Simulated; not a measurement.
The system is CdS.

```xyz
2
Lattice="4.2612 0.0000 0.0000 -2.1306 3.6903 0.0000 0.0000 0.0000 5.8042" Properties=species:S:1:pos:R:3 pbc="T T T"
Cd    0.0000    0.0000    2.5695
S     2.1306    1.2301    2.5208
```

Measurements of this composition are mostly on another form, of space group No. 186.

* Program: an electronic-structure code
* Task: relaxation of cell and atoms
* Functional: BLYP
* Dispersion: D4
* Potentials or basis: built-in PAW
* Cutoff: 420 eV (not typed: the program's choice for these potentials)
* k mesh: 7 × 7 × 5
* Occupations: fermi-dirac, width 0.05 eV
* Spin: no spin polarisation

At the start: volume 45.64 Å³/atom.

Question: Where does the relaxation end?

Answer: It ends after 22 steps and the volume is 21.13 Å³/atom (-53.7 %); space group P-6m2 (No. 187, to 0.05 Å).

Step by step:
```
step  energy change (eV)  largest force (eV/Å)  volume (Å³)
   1              0.0000                0.0084        91.27
   2             -0.0034                0.0079        90.46
   3             -0.0183                0.0105        86.28
   4             -0.0377                0.0158        81.79
   5             -0.0625                0.0243        77.18
   6             -0.0920                0.0365        72.56
   7             -0.1235                0.0533        67.93
   8             -0.1505                0.0880        63.02
   9             -0.1713                0.1493        58.00
  10             -0.2077                0.0444        57.47
  11             -0.2191                0.1035        55.18
  12             -0.2244                0.0709        52.44
  13             -0.2259                0.0039        52.44
  14             -0.2262                0.0104        52.21
  15             -0.2269                0.0083        51.45
  16             -0.2280                0.0209        50.44
  17             -0.2339                0.0696        48.38
  18             -0.2649                0.2018        44.78
  19             -0.3023                0.1763        42.02
  20             -0.3152                0.0377        42.70
  21             -0.3179                0.0060        42.26
  22             -0.3149                0.0060        42.26
```

Final structure:
```
Cd S
1.0
     3.75720    0.00000    0.00000
    -1.87860    3.25383    0.00000
     0.00000    0.00000    3.45659
Cd S
1 1
Direct
  0.00000 0.00000 0.68752
  0.66667 0.33333 0.18948
```

Caveat: the volume moved by over 15 %; the plane-wave basis is chosen anew once the cell has moved, so the energies of steps on either side of that aren't comparable; pairwise dispersion overbinds metals, which lowers pressure and volume; the PAW data sets come from PBE, with cores solved anew for the run's functional, which leaves a small shift of forces and pressure.

The BLYP+D4 cell relaxation behind this (2 atoms in its input) took 30 s of wall time on 2 threads of Intel Xeon 6975P-C (Granite Rapids), with a peak memory of 0.43 GiB. The command was `dft run input.yaml --threads 2 --pin off --max-ram 5632MiB --backend cpu --events-out ev --progress --plain --runs-dir out`. The host was shared with other jobs. The program was a development build.
